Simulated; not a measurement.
Deforming GeAs

```
CELL_PARAMETERS angstrom
-1.85750 1.85750 2.91600
1.85750 -1.85750 2.91600
1.85750 1.85750 -2.91600
ATOMIC_POSITIONS crystal
Ge 0.00000 0.00000 0.00000
As 0.41400 0.41400 0.00000
```

Atoms are numbered in the order listed.

The geometry is COD entry 1528444, unchecked; take it as a test cell.

All numbers below come from DFT, PBE, all-electron LAPW, scalar-relativistic.

Sampling and basis: a Γ-centred 14×14×14 k mesh, Fermi–Dirac smearing of 0.05 eV, basis error target 0.5 meV/atom, no spin polarisation.

The unchanged cell is at 3.61 GPa, so energy changes include a term −P ΔV where the volume moves.

In a metal, stresses and small energies carry noise from the k mesh.

x, y and z are the Cartesian axes of the cell as listed; fractional coordinates follow a strain, and an engineering shear is twice the off-diagonal strain component.

With this change (z strained by -1 % at fixed volume), what becomes of the energy and stress and forces?

Energy change +12 meV/atom; stress change (xx, yy, zz, yz, xz, xy) -1.11, -1.11, 2.53, 0.00, 0.00, 0.00 GPa, compression positive; change of the force on Ge1 (0.000, 0.000, -0.199) eV/Å.

With x and y strained by +4 %, z held: energy change +29 meV/atom; stress change (xx, yy, zz, yz, xz, xy) -7.19, -7.19, -0.97, 0.00, 0.00, 0.00 GPa, compression positive; change of the force on Ge1 (0.000, 0.000, -0.115) eV/Å.

Timing: 3 timed runs behind this (inputs of 2 atoms) took 2.4 to 2.6 min of wall time each, on one thread of AMD EPYC 7R43 (Zen 3) or Arm Neoverse V1. Launch command: `dft run input.yaml --threads 1 --pin off --max-ram 2048MiB --backend cpu --events-out ev --progress --plain --runs-dir out`. The hosts were shared, and the program was a development build.
